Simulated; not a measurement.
The system is Mn3AlC.

```xyz
5
Lattice="3.9607 0.0000 0.0000 0.0000 3.9607 0.0000 0.0000 0.0000 3.9607" Properties=species:S:1:pos:R:3 pbc="T T T"
Mn    1.9804    0.0000    1.9804
Mn    1.9804    1.9804    0.0000
Mn    0.0000    1.9804    1.9804
Al    0.0000    0.0000    0.0000
C     1.9804    1.9804    1.9804
```

The cell comes from a database or a generator and needn't be the stable form of this composition.

```yaml
Program: an electronic-structure code
Task: single point
Functional: PBE
Potentials_or_basis: built-in PAW
Cutoff: "420 eV (not typed: the program's choice for these potentials)"
k_mesh: 7 × 7 × 7
Occupations: fermi-dirac, width 0.05 eV
Spin: collinear spin, ferromagnetic start
Starting_moments: "[4.0, 4.0, 4.0, 0.0, 0.0] μB"
```

On this cell: pressure -15.1 GPa; largest force zero by symmetry; net moment 6.08 μB per cell; site moments Mn +1.90; Al -0.15; C -0.19 μB; band gap on the k mesh none (metal or under the smearing width).

The same run follows on a disturbed copy (atoms moved at random, drawn with an rms of 0.05 Å):

```
Mn Al C
1.0
     3.96075    0.00000    0.00000
     0.00000    3.96075    0.00000
     0.00000    0.00000    3.96075
Mn Al C
3 1 1
Direct
  0.49468 0.00898 0.50693
  0.49938 0.48797 0.01323
  0.00185 0.49494 0.50626
  0.01350 0.99684 0.00392
  0.50538 0.48959 0.51513
```

What changes?

The energy (extrapolated to zero smearing) moves by +13.0 meV/atom; pressure -14.5 GPa; largest force 1.346 eV/Å; net moment 6.08 μB per cell; site moments Mn +1.83, +1.91; Al -0.14; C -0.18 μB; band gap on the k mesh none (metal or under the smearing width).

Forces in eV/Å, atoms in the order of the input:
```
Mn   0.184 -1.333  0.035
Mn   0.073  0.316 -0.070
Mn   0.077  0.133  0.057
Al  -0.235 -0.077  0.099
C   -0.099  0.962 -0.122
```

Stress tensor (GPa, compression positive):
```
-14.56   0.28  -0.04
  0.28 -14.33   0.13
 -0.04   0.13 -14.56
```

Caveats: so large a pressure means that the cell lies far from this level's equilibrium, or that cutoff or potentials fall short (some runs).

Run times: of two timed runs behind this (PBE single point; inputs of 5 atoms), the shorter needed 7.2 s of wall time and the longer 85 s, on 2 threads of Arm Neoverse V1. Launch command: `dft run input.yaml --threads 2 --pin off --max-ram 5120MiB --backend cpu --events-out ev --progress --plain --runs-dir out`. The hosts were shared, and the program was a development build.
